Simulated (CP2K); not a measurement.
A run of CP2K 2026.2 is set up as follows.

The input c_vcrelax.inp:

```
&GLOBAL
  PROJECT c_vcrelax
  RUN_TYPE CELL_OPT
  PRINT_LEVEL LOW
&END GLOBAL
&FORCE_EVAL
  METHOD QS
  STRESS_TENSOR ANALYTICAL
  &DFT
    BASIS_SET_FILE_NAME BASIS_MOLOPT_UZH
    POTENTIAL_FILE_NAME POTENTIAL_UZH
    &MGRID
      CUTOFF 450
      REL_CUTOFF 60
      NGRIDS 5
    &END MGRID
    &QS
      METHOD GPW
      EPS_DEFAULT 1.0E-10
      EXTRAPOLATION USE_PREV_P
    &END QS
    &KPOINTS
      SCHEME MONKHORST-PACK 10 10 10
      GAMMA_CENTERED T
    &END KPOINTS
    &SCF
      SCF_GUESS ATOMIC
      EPS_SCF 1.0E-6
      MAX_SCF 100
      ADDED_MOS 10
      CHOLESKY OFF
      EPS_EIGVAL 1.0E-7
      &DIAGONALIZATION ON
        ALGORITHM STANDARD
      &END DIAGONALIZATION
      &MIXING ON
        METHOD BROYDEN_MIXING
        ALPHA 0.4
        BETA 1.5
        NBUFFER 8
      &END MIXING
      &SMEAR ON
        METHOD FERMI_DIRAC
        ELECTRONIC_TEMPERATURE 580.23
      &END SMEAR
    &END SCF
    &XC
      &XC_FUNCTIONAL
        &GGA_X_PBE_SOL
        &END GGA_X_PBE_SOL
        &GGA_C_PBE_SOL
        &END GGA_C_PBE_SOL
      &END XC_FUNCTIONAL
    &END XC
    &PRINT
      &KPOINTS ON
      &END KPOINTS
      &MULLIKEN ON
        &EACH
          CELL_OPT 0
        &END EACH
        ADD_LAST NUMERIC
      &END MULLIKEN
      &MO ON
        ENERGIES T
        OCCUPATION_NUMBERS T
        &EACH
          QS_SCF 0
          CELL_OPT 0
        &END EACH
        ADD_LAST NUMERIC
      &END MO
      &LOWDIN ON
        &EACH
          CELL_OPT 0
        &END EACH
        ADD_LAST NUMERIC
      &END LOWDIN
      &HIRSHFELD ON
        SHAPE_FUNCTION DENSITY
        &EACH
          CELL_OPT 0
        &END EACH
        ADD_LAST NUMERIC
      &END HIRSHFELD
    &END PRINT
  &END DFT
  &SUBSYS
    &CELL
      ABC 2.5220660407 2.5220660408 2.5220660407
      ALPHA_BETA_GAMMA 59.9999999986 59.9999999991 59.9999999994
      PERIODIC XYZ
    &END CELL
    &COORD
      SCALED
      C   0.7500000000 0.7500000000 0.7500000000
      C   0.5000000000 0.5000000000 0.5000000000
    &END COORD
    &KIND C
      BASIS_SET DZVP-MOLOPT-PBE-GTH-q4
      POTENTIAL GTH-PBE-q4
    &END KIND
    &PRINT
      &ATOMIC_COORDINATES ON
      &END ATOMIC_COORDINATES
      &CELL ON
      &END CELL
      &SYMMETRY ON
      &END SYMMETRY
    &END PRINT
  &END SUBSYS
  &PRINT
    &FORCES ON
    &END FORCES
    &STRESS_TENSOR ON
    &END STRESS_TENSOR
  &END PRINT
&END FORCE_EVAL
&MOTION
  &CELL_OPT
    OPTIMIZER BFGS
    MAX_ITER 40
    MAX_FORCE [eV*angstrom^-1] 0.05
    RMS_FORCE [eV*angstrom^-1] 0.05
    MAX_DR 1.0E-2
    RMS_DR 1.0E-2
    EXTERNAL_PRESSURE [bar] 50000.0
    PRESSURE_TOLERANCE [bar] 500
    KEEP_SPACE_GROUP T
  &END CELL_OPT
  &PRINT
    &TRAJECTORY ON
    &END TRAJECTORY
    &CELL ON
    &END CELL
    &FORCES ON
    &END FORCES
    &STRESS ON
    &END STRESS
    &RESTART OFF
    &END RESTART
    &RESTART_HISTORY OFF
    &END RESTART_HISTORY
  &END PRINT
&END MOTION
```

Potentials or basis: POTENTIAL_UZH C GTH-PBE-q4; DZVP-MOLOPT-PBE-GTH basis.

Launch:

```bash
$ OMP_NUM_THREADS=1 cp2k.psmp -i c_vcrelax.inp -o c_vcrelax.out
```

Q: Predict the relaxed volume.

A: 5.61 Å³/atom.

Q: Estimate the band gap on the k mesh.

A: 4.46 eV, indirect (least direct gap 5.62 eV).

Q: What does it give for the space group after relaxing (to 0.05 Å)?

A: Fd-3m (No. 227).

Q: Predict the relaxed cell.

A: a = 2.515 Å, b = 2.515 Å, c = 2.515 Å, α = 59.88°, β = 59.91°, γ = 59.91°.

Final structure:
```
CELL_PARAMETERS angstrom
2.51542 0.00000 0.00000
1.26104 2.17649 0.00000
1.26104 0.72806 2.05111
ATOMIC_POSITIONS crystal
C 0.75000 0.75000 0.75000
C 0.50000 0.50000 0.50000
```

Caveat: the potentials were made for another functional, which shifts forces and pressure; the basis of atomic orbitals isn't converged, which shifts pressures, moduli and gaps; the run breaks the cell's symmetry a little. A k mesh can miss the band edges.

The PBEsol cell relaxation behind this (2 atoms in its input) took 3 min of wall time on one thread of Arm Neoverse V2. The host was shared with other jobs.
